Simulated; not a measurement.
CdO2:

```
Cd O
1.0
     3.47623    0.00000    0.00000
    -1.73811    3.01050    0.00000
     0.00000    0.00000    4.14808
Cd O
1 2
Cartesian
  0.0000 0.0000 0.0000
  0.0000 2.0070 1.0130
  1.7381 1.0035 3.1350
```

The cell comes from a database or a generator and needn't be the stable form of this composition.

```yaml
Program: an electronic-structure code
Task: relaxation of cell and atoms
Functional: RPBE
Potentials_or_basis: built-in PAW
Cutoff: "420 eV (not typed: the program's choice for these potentials)"
k_mesh: 9 × 9 × 7
Occupations: fermi-dirac, width 0.05 eV
Spin: no spin polarisation
```

At the start: volume 14.47 Å³/atom.

Problem. How do energy, volume and symmetry change on relaxing?

Solution. It ends after 11 steps and the volume is 13.37 Å³/atom (-7.6 %); space group P-3m1 (No. 164, to 0.05 Å).

Step by step:
| step | energy change (eV) | largest force (eV/Å) | volume (Å³) |
| --- | --- | --- | --- |
| 1 | 0.0000 | 0.0202 | 43.41 |
| 2 | -0.0251 | 0.0503 | 41.31 |
| 3 | -0.0325 | 0.0108 | 39.46 |
| 4 | -0.0322 | 0.0175 | 40.53 |
| 5 | -0.0322 | 0.0178 | 40.54 |
| 6 | -0.0327 | 0.0001 | 40.43 |
| 7 | -0.0268 | 0.0005 | 40.43 |
| 8 | -0.0281 | 0.0000 | 40.15 |
| 9 | -0.0272 | 0.0001 | 40.15 |
| 10 | -0.0273 | 0.0000 | 40.11 |
| 11 | -0.0272 | 0.0000 | 40.11 |

Final structure:
```xyz
3
Lattice="3.4600 0.0000 0.0000 -1.7300 2.9964 0.0000 0.0000 0.0000 3.8691" Properties=species:S:1:pos:R:3 pbc="T T T"
Cd    0.0000    0.0000    0.0000
O     0.0000    1.9976    1.0286
O     1.7300    0.9988    2.8405
```

Caveat: the plane-wave basis is chosen anew once the cell has moved, so the energies of steps on either side of that aren't comparable; the pressure holds a Pulay correction of +0.5 GPa for the finite cutoff; the PAW data sets come from PBE, with cores solved anew for the run's functional, which leaves a small shift of forces and pressure.

Time and hardware: the RPBE cell relaxation behind this (3 atoms in its input) took 24 s of wall time on 2 threads of Arm Neoverse V1, with a peak memory of 0.37 GiB. Launch command: `dft run input.yaml --threads 2 --pin off --max-ram 5632MiB --backend cpu --events-out ev --progress --plain --runs-dir out`. The host was shared, and the program was a development build.
